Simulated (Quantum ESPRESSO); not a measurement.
AlPt3:

```
Pt Al
1.0
     3.88993    0.00000    0.00000
     0.00000    3.88993    0.00000
     0.00000    0.00000    3.88993
Pt Al
3 1
Direct
  0.50000 0.00000 0.50000
  0.50000 0.50000 0.00000
  0.00000 0.50000 0.50000
  0.00000 0.00000 0.00000
```

The cell comes from a database or a generator and needn't be the stable form of this composition.

Base run:

- Program: Quantum ESPRESSO 7.5
- Functional: LDA
- Potentials or basis: PseudoDojo 0.4.1 SR LDA stringent
- Cutoff: 1034 eV
- Density cutoff: 4136 eV
- k mesh: 7 × 7 × 7
- Occupations: fermi-dirac, width 0.05 eV
- Spin: no spin polarisation

Its results: band gap on the k mesh none (metal or under the smearing width); pressure -8.8 GPa.

Q: The run is repeated on the same cell with these changes: potentials or basis from PseudoDojo 0.4.1 SR LDA stringent to GBRV 1.5 LDA; cutoff from 1034 eV to 612 eV; density cutoff from 4136 eV to 4898 eV; form of the lda correlation from PW92 to PZ81; valence electrons from 57 to 51. What comes out?

A: Band gap on the k mesh none (metal or under the smearing width); pressure -8.4 GPa.

Caveats: spin-orbit coupling is left out, which moves the levels of the heavy elements.

Cost: of two timed runs behind this (LDA band structure; inputs of 4 atoms), the shorter took 64 s of wall time and the longer 3.7 min, on one thread of Arm Neoverse V2. The hosts were shared with other jobs.
